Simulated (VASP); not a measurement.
Set up this calculation in VASP 6.6.1, as the native input.

| Item | Value |
| --- | --- |
| Task | band structure |
| Functional | HSE06 |
| Potentials or basis | VASP PAW PBE potentials, release 64 (Se, Be) |
| Cutoff | 520 eV |
| k mesh | 6 × 6 × 6 |
| Occupations | gaussian, width 0.02 eV |
| Spin | no spin polarisation |
| Ladder | free |
| Grid for exact exchange (PRECFOCK) | Fast |
| Screening parameter | 0.2 1/A |
| Further INCAR settings | ALGO = Normal; EDIFF = 1e-07 |

Crystal: BeSe.

```xyz
2
Lattice="0.0000 2.5350 2.5350 2.5350 0.0000 2.5350 2.5350 2.5350 0.0000" Properties=species:S:1:pos:R:3 pbc="T T T"
Se    3.8025    3.8025    3.8025
Be    0.0000    0.0000    0.0000
```

The input as run:

POSCAR

```
BeSe
1.0
    0.0000000000      2.5350000000      2.5350000000
    2.5350000000      0.0000000000      2.5350000000
    2.5350000000      2.5350000000      0.0000000000
Se Be
1 1
Direct
    0.7500000000      0.7500000000      0.7500000000
    0.0000000000      0.0000000000      0.0000000000
```

INCAR.step1

```
SYSTEM = BeSe
PREC     = Accurate       ! precision mode
ENCUT    = 520            ! plane-wave cutoff, eV
EDIFF    = 1E-5           ! SCF threshold, eV
ISMEAR   = 0              ! smearing method
SIGMA    = 0.02           ! smearing width, eV
LREAL    = .False.        ! projectors in reciprocal space
LASPH    = .True.         ! aspherical terms in the spheres
NELM     = 100            ! most SCF steps
ALGO     = Normal         ! electronic algorithm
ISIF     = 2              ! what is computed and relaxed
LWAVE    = .True.         ! write WAVECAR
LCHARG   = .False.        ! write CHGCAR
GGA      = PE             ! functional
KPAR     = 4
```

INCAR.step2

```
SYSTEM = BeSe
PREC     = Accurate       ! precision mode
ENCUT    = 520            ! plane-wave cutoff, eV
EDIFF    = 1E-7           ! SCF threshold, eV
ISMEAR   = 0              ! smearing method
SIGMA    = 0.02           ! smearing width, eV
LREAL    = .False.        ! projectors in reciprocal space
LASPH    = .True.         ! aspherical terms in the spheres
NELM     = 100            ! most SCF steps
ALGO     = Normal         ! electronic algorithm
ISIF     = 2              ! what is computed and relaxed
LWAVE    = .False.        ! write WAVECAR
LCHARG   = .False.        ! write CHGCAR
GGA      = PE             ! functional
LHFCALC  = .True.         ! exact exchange
HFSCREEN = 0.2            ! screening, 1/A
PRECFOCK = Fast         
ISTART   = 1            
KPAR     = 4
```

KPOINTS

```
regular mesh
0
Gamma
  6 6 6
  0 0 0
```

KPOINTS_OPT

```
path GXWKGLUWLK,UX
12
line-mode
reciprocal
 0.0000000000  0.0000000000  0.0000000000  G
 0.5000000000  0.0000000000  0.5000000000  X

 0.5000000000  0.0000000000  0.5000000000  X
 0.5000000000  0.2500000000  0.7500000000  W

 0.5000000000  0.2500000000  0.7500000000  W
 0.3750000000  0.3750000000  0.7500000000  K

 0.3750000000  0.3750000000  0.7500000000  K
 0.0000000000  0.0000000000  0.0000000000  G

 0.0000000000  0.0000000000  0.0000000000  G
 0.5000000000  0.5000000000  0.5000000000  L

 0.5000000000  0.5000000000  0.5000000000  L
 0.6250000000  0.2500000000  0.6250000000  U

 0.6250000000  0.2500000000  0.6250000000  U
 0.5000000000  0.2500000000  0.7500000000  W

 0.5000000000  0.2500000000  0.7500000000  W
 0.5000000000  0.5000000000  0.5000000000  L

 0.5000000000  0.5000000000  0.5000000000  L
 0.3750000000  0.3750000000  0.7500000000  K

 0.6250000000  0.2500000000  0.6250000000  U
 0.5000000000  0.0000000000  0.5000000000  X
```

Potentials or basis: VASP PAW PBE potentials, release 64 (Se, Be).

Launch:

```console
$ cat potpaw_PBE.64/Se/POTCAR potpaw_PBE.64/Be/POTCAR > POTCAR
$ cp INCAR.step1 INCAR
$ mpirun -np 4 vasp_std > vasp.out
$ cp INCAR.step2 INCAR
$ mpirun -np 4 vasp_std > vasp.out
```

Results of the run:

```
Pressure                : 3.9 GPa
Band gap on the k mesh  : 3.39 eV, indirect (least direct gap 5.82 eV)
Band gap along the path : 3.39 eV, indirect (least direct gap 5.82 eV)
```

Caveat: the PAW data sets were made with another functional, which shifts forces and pressure a little.

Wall time 2.4 min on 4 MPI ranks on Intel(R) Xeon(R) 6975P-C (Granite Rapids), on a shared host, peak memory 0.3 GiB a rank.
